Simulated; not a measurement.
# ZnPd: a vibration from a frozen displacement

Level of theory: DFT PBE, scalar-relativistic, plane waves, PAW. Settings: plane waves to 420 eV, k-mesh 16×16×14 (Γ-centred), Gaussian smearing 0.15 eV. No spin polarisation. Energies are free energies at this smearing, counted from the undisturbed cell; pressure is positive in compression.

The starting cell (as given, not relaxed at this level; it stands at 3.8 GPa, and it needn't be the usual structure):

```xyz
2
Lattice="2.8991 0.0000 0.0000 0.0000 2.8991 0.0000 0.0000 0.0000 3.3460" Properties=species:S:1:pos:R:3 pbc="T T T"
Zn    1.4496    1.4496    1.6730
Pd    0.0000    0.0000    0.0000
```

Every Pd atom is moved by x along the Cartesian unit vector (-0.548, -0.548, -0.632); the cell and all other atoms stay fixed. The cell's volume is 28.12 Å³; the moved atoms weigh 106.420 u together and the others 65.380 u.

```
  x (Å)  ΔE (meV/cell) total force on the moved atoms along the move (eV/Å) pressure (GPa)
-0.1000          27.46                                                0.5568          4.5001
-0.0500           6.79                                                0.2727          4.0092
 0.0000           0.00                                                0.0000          3.8467
 0.0750          15.35                                               -0.4125          4.2131
```

Q: What frequency belongs to this motion?

A: The force constant is k = −dF/dx = 5.472 eV/Å², from the parabola through x = -0.0500, 0 and 0.0750. In every cell the moved atoms swing against the rest, so the mass is μ = m₁m₂/(m₁ + m₂) = 40.499 u, and ν̃ = 521.5 cm⁻¹ × √(|k|/μ) = 192 cm⁻¹, at this cell's pressure of 3.8 GPa. The pattern needn't be a normal mode: ν̃² is then a weighted mean of the squared nonzero frequencies at the zone centre of this cell, so it lies between the lowest and the highest of them.

Q: How far does the harmonic law reach?

A: At x = -0.100 Å, kx²/2 = 27.36 meV against the computed 27.46 meV (+0.4 %): the well is still close to harmonic there.

In a metal these slopes depend on the k mesh and the smearing.

Run times: 4 of the runs behind this (PBE single point; inputs of 2 atoms) needed 5.5 to 23 s of wall time each, on one thread (processor not recorded). The program was a development build.
